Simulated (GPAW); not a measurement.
A calculation with GPAW 26.7.0 of TlSe (cli, structure from a P1 CIF):

The input TlSe.cif:

```cif
data_TlSe
_cell_length_a 3.75265400
_cell_length_b 3.75265400
_cell_length_c 3.75265400
_cell_angle_alpha 90.00000000
_cell_angle_beta 90.00000000
_cell_angle_gamma 90.00000000
_space_group_name_H-M_alt 'P1'
_space_group_name_Hall 'P 1'
_space_group_IT_number 1
loop_
_space_group_symop_operation_xyz
'x,y,z'
loop_
_atom_site_label
_atom_site_type_symbol
_atom_site_symmetry_multiplicity
_atom_site_Wyckoff_symbol
_atom_site_fract_x
_atom_site_fract_y
_atom_site_fract_z
_atom_site_occupancy
Tl1 Tl 1 a 0.5000000000 0.5000000000 0.5000000000 1
Se1 Se 1 a 0.0000000000 0.0000000000 0.0000000000 1
```

Potentials or basis: GPAW PAW data sets (gpaw-data 1.2.1), pw.

The run is started by

```console
$ OMP_NUM_THREADS=1 gpaw run TlSe.cif -p 'mode=PW(600),xc=PBE,kpts={size:(7,7,7),gamma:True},occupations={name:fermi-dirac,width:0.05},nbands=18,convergence={density:1e-05,energy:1e-05},maxiter=150,txt=gpaw.txt' --properties efs -w gs.gpw
```

The cell comes from a database or a generator and needn't be the stable form of this composition.

Write the same calculation in another form: ASE script, structure typed inline.

As run:

File run.py:

```python
from ase import Atoms
from ase.dft.bandgap import bandgap
from ase.io import write
from ase.units import Bohr, GPa
from gpaw import GPAW, PW
from gpaw.elf import elf_from_dft_calculation

atoms = Atoms(['Tl', 'Se'],
              cell=[[3.752654, 0.0, 0.0],
                    [0.0, 3.752654, 0.0],
                    [0.0, 0.0, 3.752654]],
              scaled_positions=[[0.5, 0.5, 0.5],
                                [0.0, 0.0, 0.0]],
              pbc=True)

calc = GPAW(mode=PW(600),
            xc='PBE',
            kpts={'size': (7, 7, 7), 'gamma': True},
            occupations={'name': 'fermi-dirac', 'width': 0.05},
            nbands=18,
            convergence={'density': 1e-05, 'energy': 1e-05},
            maxiter=150,
            txt='gpaw.txt')
atoms.calc = calc
energy = atoms.get_potential_energy()
forces = atoms.get_forces()
stress = atoms.get_stress()
calc.write('gs.gpw')
write('result.traj', atoms)
print(f'Energy: {energy:.6f} eV')
print('Forces (eV/A):')
print(forces.round(4))
print('Stress (GPa):', (stress / GPa).round(3))
print('Fermi level:', round(calc.get_fermi_level(), 4), 'eV')
print(f'Gap: {bandgap(calc)[0]:.4f} eV, direct: {bandgap(calc, direct=True)[0]:.4f} eV')

# fields on the real-space grid
write('density.cube', atoms, data=calc.get_pseudo_density() * Bohr**3)
write('potential.cube', atoms, data=calc.get_electrostatic_potential())
write('elf.cube', atoms, data=elf_from_dft_calculation(calc).data)
```

Potentials or basis: GPAW PAW data sets (gpaw-data 1.2.1), pw.

Launch:

```bash
$ OMP_NUM_THREADS=1 python run.py
```

Both were run:

|  | cli, structure from a P1 CIF | ASE script, structure typed inline |
| --- | --- | --- |
| Pressure | -0.3 GPa | -0.3 GPa |
| Band gap on the k mesh | none (metal or under the smearing width) | none (metal or under the smearing width) |

Keys that steer only the numerical path or the files written may differ.

Run times: two timed runs behind this (PBE single point; inputs of 2 atoms) took 13 s of wall time each, on one thread of Arm Neoverse V1. The hosts were shared with other jobs, which can slow a run.
